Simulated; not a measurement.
The cell is K2ZrF6 (C2/c) from a database structure; cell and atoms were relaxed with r2SCAN. The symmetry is C2/c (No. 15, monoclinic); a = 6.552 Å, b = 11.375 Å, c = 6.934 Å, β = 91.0° in the conventional setting, 14.35 Å³ an atom. K has 10 F at 2.68–3.16 Å; Zr has 8 F at 2.05–2.20 Å; F has 2 Zr at 2.15–2.20 Å and 2 K at 2.79–2.95 Å; F has 1 Zr at 2.09 Å and 4 K at 2.68–2.78 Å; F has 1 Zr at 2.05 Å and 4 K at 2.68–3.16 Å.

```xyz
18
Lattice="3.2760 -5.6877 -0.0127 3.2760 5.6877 -0.0127 -0.0917 0.0000 6.9338" Properties=species:S:1:pos:R:3 pbc="T T T"
K     3.3820    1.7843    3.4742
K     3.0325    1.7843    6.9011
K     3.0783   -1.7843    3.4342
K     3.4278   -1.7843    0.0074
Zr    3.2072    5.1503    5.1877
Zr    3.2531   -5.1503    1.7208
F     3.0192    4.5545    0.3039
F     3.4869    4.5545    3.1377
F     3.4411   -4.5545    6.6046
F     2.9734   -4.5545    3.7708
F     4.4557    3.4901    5.3857
F     1.9588    3.4901    4.9896
F     1.8875   -0.1680    1.4859
F     4.6187   -0.1680    1.9556
F     4.5728    0.1680    5.4225
F     1.8417    0.1680    4.9528
F     4.5016   -3.4901    1.9189
F     2.0046   -3.4901    1.5227
```

3 runs of the program on this cell differ in the functional (and in the settings that go with it). Levels are in eV from each run's valence top; v1 is the last filled band, c1 the first empty one.

Run A, mean stress +0.5 GPa (compression positive):
```tsv
point	v4	v3	v2	v1	c1	c2
Γ	-0.39	-0.32	-0.15	-0.11	8.00	8.41
Y	-0.45	-0.44	-0.04	0.00	8.03	8.38
M	-0.42	-0.42	-0.01	-0.01	8.22	8.22
A	-0.35	-0.35	-0.12	-0.12	8.23	8.23
```

Run B, mean stress +0.5 GPa (compression positive):
```tsv
point	v4	v3	v2	v1	c1	c2
Γ	-0.39	-0.32	-0.15	-0.11	8.79	9.21
Y	-0.46	-0.44	-0.04	0.00	8.83	9.17
M	-0.42	-0.42	-0.01	-0.01	9.01	9.01
A	-0.35	-0.35	-0.12	-0.12	9.03	9.03
```

Run C, mean stress 0.0 GPa (compression positive):
```tsv
point	v4	v3	v2	v1	c1	c2
Γ	-0.43	-0.33	-0.15	-0.11	6.42	6.81
Y	-0.46	-0.46	-0.04	0.00	6.45	6.78
M	-0.43	-0.43	-0.01	-0.01	6.63	6.63
A	-0.35	-0.35	-0.12	-0.12	6.64	6.64
```

**Question.** Match the runs to r2SCAN, HSE06, PBE0.

**Answer.** A is HSE06, B is PBE0, C is r2SCAN. In order of the gap: r2SCAN 6.42, HSE06 8.00, PBE0 8.79 eV. The stress vanishes for r2SCAN, which relaxed the cell.

The values are computed, spin-unpolarised, and not measurements.

The runs are scalar-relativistic, without spin-orbit coupling.

The program warns that its thresholds are loose for a hybrid's stress.

The meshes of the hybrids are coarse, so their gaps aren't converged to the digits shown.

Wall times with 18 atoms in the input: r2SCAN single point, 3.8 s; PBE band structure, 4.4 s; r2SCAN relaxation, 11 s; PBE relaxation, 20 s; HSE06 single point, 43 s; PBE0 single point, 47 s. They ran on one NVIDIA H100 GPU, with 4 threads of AMD EPYC 7R13 (Zen 3). The times give a sense of scale, and aren't a controlled comparison. The hosts were shared with other jobs. The program was a development build.
